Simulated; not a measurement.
## ZrIr: how the energy converges with the cutoff

ZrIr, Pm-3m, a = 3.318 Å. The structure is a COD entry; whether it is the stable form wasn't checked. The program: PBE, PAW, cutoff varied, Γ-centred 12×12×12 mesh on 2 atoms, Gaussian smearing 0.10 eV; no spin polarisation. Single points at one geometry, the cutoff alone changed; ΔE is the energy at zero smearing over the run at 600 eV (runs within 0.3 meV/atom of it are left out). The runs up to 350 eV lie under the cutoff recommended for these PAW datasets.

```tsv
cutoff (eV)	ΔE (meV/atom)
200	5486.90
250	860.20
300	99.59
350	8.00
420	?
```

Problem. Assume ΔE falls exponentially with the cutoff, fit y = ln ΔE against x, the cutoff in eV, to the other rows, and predict the missing value.

Solution. y = 8.610, 6.757, 4.601, 2.079. Means x = 275.0, y = 5.5118; Σ(Δx)² = 12500, ΣΔxΔy = -543.7; the slope is their ratio. y = 17.47 − 0.04350 x, a factor of ten per 53 eV. At 420 eV this gives ΔE = 0.45 meV/atom. The run gave 1.61, a ratio of 0.28. Between neighbouring rows the decay runs from a factor of ten per 46 eV to one per 101 eV, so one exponential is only a rough guide. The fast fall gives way to a slow tail, so a fit to low cutoffs promises convergence too early.

Cost: 7 of the runs behind this (PBE single point; inputs of 2 atoms) took 0.73 to 2.1 s of wall time each (median 1.1 s), on 2 threads (processor not recorded). The program was a development build.
